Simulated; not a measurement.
Si3N4 with Hf replacing Si — gradients around a point defect

Defect: Hf replacing Si, neutral cell, 42 atoms; a supercell of Si3N4 (space group P6_3/m) built from an entry of the Crystallography Open Database (COD; perhaps a calculated or model structure), with the ions relaxed around the defect (PBE).

Space group Pm (No. 6); a = 7.6044, b = 8.7189, c = 7.6044 Å, β = 120.00°.

| site | Wyckoff | site symmetry | x | y | z |
| --- | --- | --- | --- | --- | --- |
| Hf | 1b | m | 0.4166 | 0.5000 | 0.2590 |
| Si2 | 2c | 1 | 0.4016 | 0.1587 | 0.2301 |
| Si4 | 2c | 1 | 0.1701 | 0.3256 | 0.4126 |
| Si5 | 1a | m | 0.1668 | 0.0000 | 0.4043 |
| Si7 | 1b | m | 0.7859 | 0.5000 | 0.1699 |
| Si8 | 2c | 1 | 0.7613 | 0.1668 | 0.1697 |
| Si10 | 2c | 1 | 0.5917 | 0.3320 | 0.7617 |
| Si11 | 1a | m | 0.5916 | 0.0000 | 0.7644 |
| Si13 | 1b | m | 0.8407 | 0.5000 | 0.5997 |
| Si14 | 2c | 1 | 0.8245 | 0.1657 | 0.5911 |
| Si16 | 2c | 1 | 0.2334 | 0.3314 | 0.8274 |
| Si17 | 1a | m | 0.2313 | 0.0000 | 0.8231 |
| N19 | 1b | m | 0.2932 | 0.5000 | 0.9580 |
| N20 | 2c | 1 | 0.3031 | 0.1649 | 0.9698 |
| N22 | 2c | 1 | 0.3250 | 0.3049 | 0.3158 |
| N23 | 1a | m | 0.3161 | 0.0000 | 0.2917 |
| N25 | 1b | m | 0.0479 | 0.5000 | 0.3211 |
| N26 | 2c | 1 | 0.0191 | 0.1643 | 0.3368 |
| N28 | 2c | 1 | 0.7067 | 0.3341 | 0.0249 |
| N29 | 1a | m | 0.6964 | 0.0000 | 0.0263 |
| N31 | 1b | m | 0.6567 | 0.5000 | 0.6771 |
| N32 | 2c | 1 | 0.6695 | 0.1653 | 0.6976 |
| N34 | 2c | 1 | 0.9726 | 0.3298 | 0.6770 |
| N35 | 1a | m | 0.9690 | 0.0000 | 0.6695 |
| N37 | 1b | m | 0.7097 | 0.5000 | 0.3434 |
| N38 | 2c | 1 | 0.6611 | 0.1669 | 0.3300 |
| N40 | 2c | 1 | 0.3338 | 0.3314 | 0.6699 |
| N41 | 1a | m | 0.3313 | 0.0000 | 0.6633 |

One atom of each set is listed; the run and its k-mesh use a cell of 42 atoms with edges of 7.60, 7.60, 8.72 Å.

The numbers come from a DFT calculation (PBE, plane waves and PAW, scalar-relativistic, 420 eV cutoff, Γ-centred 3×3×2 k-points, Fermi–Dirac smearing 0.01 eV).

V_zz is the principal component of the electric field gradient with the largest magnitude, η = (V_xx − V_yy)/V_zz and C_Q = eQV_zz/h.

Moments used: Q(177Hf) = 3365 mb; Q(14N) = 20.44 mb. A dash for C_Q marks nuclei without such a moment.

The last gradient column comes from a run on the pure host: its own cell of 14 atoms at the same lattice, PBE, 4×4×10 k-points, ions relaxed with PBE. Small differences can come from the two k-meshes. Its pressure is 6 GPa.

(1) List the sites by distance from the defect with their parameters.

## Answers

(1) The run is not spin-polarised.

```json
{"site": "Hf", "atoms alike": "1", "distance (Å)": "0.00", "V_zz (10²¹ V/m²)": "15.95", "η": "1.00", "C_Q (MHz)": "1297", "V_zz (η) in the pure host": "Si 0.97 (0.42)"}
{"site": "N22", "atoms alike": "2", "distance (Å)": "1.97", "V_zz (10²¹ V/m²)": "2.99", "η": "0.23", "C_Q (MHz)": "1.48", "V_zz (η) in the pure host": "-4.94 (0.07)"}
{"site": "N37", "atoms alike": "1", "distance (Å)": "1.99", "V_zz (10²¹ V/m²)": "3.52", "η": "0.24", "C_Q (MHz)": "1.74", "V_zz (η) in the pure host": "-4.89 (0.00)"}
{"site": "N19", "atoms alike": "1", "distance (Å)": "1.99", "V_zz (10²¹ V/m²)": "3.36", "η": "0.36", "C_Q (MHz)": "1.66", "V_zz (η) in the pure host": "-4.94 (0.07)"}
{"site": "N31", "atoms alike": "1", "distance (Å)": "2.76", "V_zz (10²¹ V/m²)": "-3.88", "η": "0.02", "C_Q (MHz)": "-1.92", "V_zz (η) in the pure host": "-4.94 (0.07)"}
{"site": "Si13", "atoms alike": "1", "distance (Å)": "2.96", "V_zz (10²¹ V/m²)": "2.50", "η": "0.13", "C_Q (MHz)": "–", "V_zz (η) in the pure host": "0.97 (0.42)"}
{"site": "Si2", "atoms alike": "2", "distance (Å)": "2.98", "V_zz (10²¹ V/m²)": "1.69", "η": "0.67", "C_Q (MHz)": "–", "V_zz (η) in the pure host": "0.97 (0.42)"}
{"site": "Si4", "atoms alike": "2", "distance (Å)": "3.06", "V_zz (10²¹ V/m²)": "-0.91", "η": "0.54", "C_Q (MHz)": "–", "V_zz (η) in the pure host": "0.97 (0.42)"}
{"site": "N25", "atoms alike": "1", "distance (Å)": "3.07", "V_zz (10²¹ V/m²)": "-4.49", "η": "0.38", "C_Q (MHz)": "-2.22", "V_zz (η) in the pure host": "-4.94 (0.07)"}
{"site": "Si7", "atoms alike": "1", "distance (Å)": "3.20", "V_zz (10²¹ V/m²)": "-1.12", "η": "0.58", "C_Q (MHz)": "–", "V_zz (η) in the pure host": "0.97 (0.42)"}
{"site": "Si16", "atoms alike": "2", "distance (Å)": "3.21", "V_zz (10²¹ V/m²)": "1.72", "η": "0.25", "C_Q (MHz)": "–", "V_zz (η) in the pure host": "0.97 (0.42)"}
{"site": "N38", "atoms alike": "2", "distance (Å)": "3.34", "V_zz (10²¹ V/m²)": "-4.29", "η": "0.17", "C_Q (MHz)": "-2.12", "V_zz (η) in the pure host": "-4.89 (0.00)"}
{"site": "Si11", "atoms alike": "1", "distance (Å)": "5.52", "V_zz (10²¹ V/m²)": "0.96", "η": "0.38", "C_Q (MHz)": "–", "V_zz (η) in the pure host": "0.97 (0.42)"}
{"site": "N35", "atoms alike": "1", "distance (Å)": "5.77", "V_zz (10²¹ V/m²)": "-5.04", "η": "0.00", "C_Q (MHz)": "-2.49", "V_zz (η) in the pure host": "-4.94 (0.07)"}
```

The nearest sites are listed, then the nearest (where missing) and the farthest of each element: 14 of 28 sites, with |V_zz| up to 5.14 on the others.

Against the pure host, among the host's own atoms, the gradient tensor moves most on N22 at 1.97 Å, by 4.31 along its most changed direction (V_zz from -4.94 to 2.99, now along another axis); on N35, the farthest listed (5.77 Å), it moves by 0.32. On N22, N37, N19, Si2, Si4 and Si7 the largest value lies along another axis than in the host, so the two V_zz can't be compared directly.

The impurity has 4 N at 1.97–1.99 Å; also 2 N at 2.76–3.07 Å.

The defect repeats with the cell of 42 atoms, so it feels its images. Si11 and N35 lie about as near to a second image as to the first, so V_zz and η there (zeros too) aren't those beside a lone defect. The relaxation keeps the site symmetry m of the start, so the impurity can move only within its mirror plane; a start off the site could end lower. Without spin–orbit coupling the gradients at and beside Hf can be off by some per cent, at some sites by more. The cell keeps the host's lattice, and with the defect in it the PBE pressure is 12 GPa. Where η is near 1 the sign of V_zz means little.

The relaxation (6 steps) took 15 min of wall time (15 min of CPU time) and 1.2 GiB at its peak, on 1 thread of Arm Neoverse N1 (aarch64; 36 cores open to the job, memory cap 3.0 GiB, no GPU), a shared host with a load of 0.9 a core.
